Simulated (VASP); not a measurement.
Write the native input for VASP 6.6.1 that does the following.

```yaml
Task: density of states
Functional: PBE
Potentials_or_basis: VASP PAW PBE potentials, release 64 (P, Al)
Cutoff: 520 eV
k_mesh: 8 × 8 × 8
Occupations: gaussian, width 0.02 eV
Spin: no spin polarisation
k_mesh_for_the_DOS: 12 × 12 × 12
Occupations_for_the_DOS: tetrahedron
Further_INCAR_settings: ALGO = Normal; EDIFF = 1e-06
```

Crystal: AlP.

```
P Al
1.0
     0.00000    2.72550    2.72550
     2.72550    0.00000    2.72550
     2.72550    2.72550    0.00000
P Al
1 1
Direct
  0.75000 0.75000 0.75000
  0.00000 0.00000 0.00000
```

The input as run:

POSCAR

```
AlP
1.0
    0.0000000000      2.7255000000      2.7255000000
    2.7255000000      0.0000000000      2.7255000000
    2.7255000000      2.7255000000      0.0000000000
P Al
1 1
Direct
    0.7500000000      0.7500000000      0.7500000000
    0.0000000000      0.0000000000      0.0000000000
```

INCAR.step1

```
SYSTEM = AlP
PREC = Accurate
ENCUT = 520
EDIFF = 1E-6
ISMEAR = 0
SIGMA = 0.02
LREAL = .False.
LASPH = .True.
NELM = 80
ALGO = Normal
ISIF = 2
LWAVE = .False.
LCHARG = .True.
GGA = PE
```

KPOINTS.step1

```
Automatic mesh
0
Gamma
  8 8 8
  0 0 0
```

INCAR.step2

```
SYSTEM = AlP
PREC = Accurate
ENCUT = 520
EDIFF = 1E-6
ISMEAR = -5
SIGMA = 0.02
LREAL = .False.
LASPH = .True.
NELM = 80
ALGO = Normal
ISIF = 2
LWAVE = .False.
LCHARG = .False.
GGA = PE
LORBIT = 11
NEDOS = 2001
ICHARG = 11
```

KPOINTS.step2

```
Automatic mesh
0
Gamma
  12 12 12
  0 0 0
```

Potentials or basis: VASP PAW PBE potentials, release 64 (P, Al).

The run is started by

```bash
$ cat potpaw_PBE.64/P/POTCAR potpaw_PBE.64/Al/POTCAR > POTCAR
$ cp INCAR.step1 INCAR
$ cp KPOINTS.step1 KPOINTS
$ mpirun -np 1 vasp_std > vasp.out
$ cp INCAR.step2 INCAR
$ cp KPOINTS.step2 KPOINTS
$ mpirun -np 1 vasp_std > vasp.out
```

Results of the run:

```
Valence electrons inside the program's atomic spheres : P 2.61; Al 0.78
```

Wall time 18 s on 1 thread of Intel(R) Xeon(R) Platinum 8559C (Emerald Rapids) (shared host), peak memory 0.16 GiB.
